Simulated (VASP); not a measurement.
InCo3N:

```
CELL_PARAMETERS angstrom
3.82710 0.00000 0.00000
0.00000 3.82710 0.00000
0.00000 0.00000 3.82710
ATOMIC_POSITIONS crystal
In 0.00000 0.00000 0.00000
Co 0.00000 0.50000 0.50000
Co 0.50000 0.00000 0.50000
Co 0.50000 0.50000 0.00000
N 0.50000 0.50000 0.50000
```

The cell comes from a database or a generator and needn't be the stable form of this composition.

| Quantity | Value |
| --- | --- |
| Program | VASP 6.6.1 |
| Task | single point |
| Functional | LDA |
| Potentials or basis | VASP PAW LDA potentials, release 64 (In_d, Co, N) |
| Cutoff | 900 eV |
| k mesh | 9 × 9 × 9 |
| Occupations | gaussian, width 0.02 eV |
| Spin | collinear spin, ferromagnetic start |
| Starting moments | [0.0, 2.0, 2.0, 2.0, 0.0] μB |

On this cell: pressure -12.9 GPa; largest force zero by symmetry; net moment 2.35 μB per cell; site moments In -0.04; Co +0.78; N +0.07 μB; band gap on the k mesh none (metal or under the smearing width).

The same run follows on a disturbed copy (grid = ENCUT=900 k=9x9x9 ISMEAR=0 SIGMA=0.02 PREC=Accurate EDIFF=1e-08 LREAL=False ADDGRID=False LASPH=True; atoms moved at random, drawn with an rms of 0.1 Å):

```
In Co N
1.0
     3.82710    0.00000    0.00000
     0.00000    3.82710    0.00000
     0.00000    0.00000    3.82710
In Co N
1 3 1
Cartesian
  0.0761 0.0065 -0.0137
  0.0887 1.9127 1.8322
  1.9076 -0.1733 1.9246
  2.0049 1.8781 0.0241
  1.9046 1.8485 1.8997
```

**Question.** What changes?

**Answer.** The energy (extrapolated to zero smearing) moves by +38.3 meV/atom; pressure -10.4 GPa; largest force 1.574 eV/Å; net moment 2.19 μB per cell; site moments In -0.04; Co +0.72, +0.73; N +0.06 μB; band gap on the k mesh none (metal or under the smearing width).

Forces on the atoms (eV/Å):
```
In  -0.328 -0.224 -0.146
Co  -0.978 -0.389  0.473
Co   0.512  1.487 -0.072
Co  -0.139 -0.150 -0.491
N    0.933 -0.723  0.236
```

Stress tensor (GPa, compression positive):
```
 -9.73   0.68   0.03
  0.68  -9.38   0.20
  0.03   0.20 -12.16
```

Run times: of two timed runs behind this (LDA single point; inputs of 5 atoms), the shorter needed 4.1 min of wall time and the longer 51 min, on one MPI rank of Intel Xeon Platinum 8488C (Sapphire Rapids). Launch command: `mpirun -np 1 vasp_std > vasp.out`. The hosts were shared with other jobs.
